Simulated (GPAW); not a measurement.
Crystal: AlPt.

```
CELL_PARAMETERS angstrom
3.09155 0.00000 0.00000
0.00000 3.09155 0.00000
0.00000 0.00000 3.09155
ATOMIC_POSITIONS crystal
Pt 0.50000 0.50000 0.50000
Al 0.00000 0.00000 0.00000
```

Measurements of this composition are mostly on another form, of space group No. 198.

| Quantity | Value |
| --- | --- |
| Program | GPAW 26.7.0 |
| Task | single point |
| Functional | PBE |
| Potentials or basis | GPAW PAW data sets (gpaw-data 1.2.1) |
| Cutoff | 600 eV |
| Basis | pw |
| k mesh | 9 × 9 × 9 |
| Occupations | fermi-dirac, width 0.05 eV |
| Spin | no spin polarisation |

On this cell: pressure 0.2 GPa; largest force zero by symmetry; band gap on the k mesh none (metal or under the smearing width).

The same run follows on a disturbed copy (atoms moved at random, drawn with an rms of 0.05 Å):

```
CELL_PARAMETERS angstrom
3.09155 0.00000 0.00000
0.00000 3.09155 0.00000
0.00000 0.00000 3.09155
ATOMIC_POSITIONS crystal
Pt 0.50628 0.51970 0.49067
Al 0.99902 0.99472 0.00385
```

Question: What does the disturbed cell give?

Answer: The energy (extrapolated to zero smearing) moves by +8.0 meV/atom; pressure 0.7 GPa; largest force 0.358 eV/Å; band gap on the k mesh none (metal or under the smearing width).

Forces in eV/Å, atoms in the order of the input:
```
Pt  -0.091 -0.305  0.164
Al   0.091  0.305 -0.164
```

Stress tensor (GPa, compression positive):
```
 0.84  0.22 -0.12
 0.22  0.59 -0.40
-0.12 -0.40  0.78
```

Of two timed runs behind this (PBE single point; inputs of 2 atoms), the shorter took 13 s of wall time and the longer 1.8 min, on one thread of Intel Xeon Platinum 8375C (Ice Lake). The hosts were shared with other jobs.
